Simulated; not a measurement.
Crystal: Cs2InAgCl6.

```
Cs In Ag Cl
1.0
     0.00000    5.23450    5.23450
     5.23450    0.00000    5.23450
     5.23450    5.23450    0.00000
Cs In Ag Cl
2 1 1 6
Direct
  0.75000 0.75000 0.75000
  0.25000 0.25000 0.25000
  0.00000 0.00000 0.00000
  0.50000 0.50000 0.50000
  0.76021 0.76021 0.23979
  0.23979 0.23979 0.76021
  0.76021 0.23979 0.76021
  0.23979 0.76021 0.76021
  0.23979 0.76021 0.23979
  0.76021 0.23979 0.23979
```

Base run:

| Item | Value |
| --- | --- |
| Program | unnamed code |
| Functional | PBEsol |
| Potentials or basis | built-in PAW |
| Cutoff | 420 eV |
| Density cutoff | 1680 eV |
| k mesh | 4 × 4 × 4 |
| Occupations | fermi-dirac, width 0.05 eV |
| Spin | no spin polarisation |
| Hubbard terms | Ag d U = 2 eV |

Its results: band gap on the k mesh 1.35 eV, direct; pressure -0.2 GPa; largest force 0.261 eV/Å.

Problem. The run is repeated on the same cell with these changes: k mesh from 4 × 4 × 4 to 5 × 5 × 5; hubbard terms from Ag d U = 2 eV to none; hubbard projectors from ortho-atomic (the default) to none. What comes out?

Solution. Band gap on the k mesh 1.04 eV, direct; pressure -0.3 GPa; largest force 0.322 eV/Å.

Several settings changed at once, so the effect can't be laid on one alone.

Caveats: spin-orbit coupling is left out, which moves the levels of the heavy elements; the PAW data sets come from PBE, with cores solved anew for the run's functional, which leaves a small shift of forces and pressure.

Not every run made on this cell is shown here.

Wall time of the runs with 10 atoms in the input: PBEsol+U single point, 5 s on 4 threads of Arm Neoverse V1; PBEsol band structure, 8.5 s on 4 threads of AMD EPYC 9R45 (Zen 5). Launch command: `dft run input.yaml --threads 4 --pin off --max-ram 11264MiB --backend cpu --events-out ev --progress --plain --runs-dir out`. This isn't a like-for-like benchmark. The hosts were shared, so the times are rough. The program was a development build.
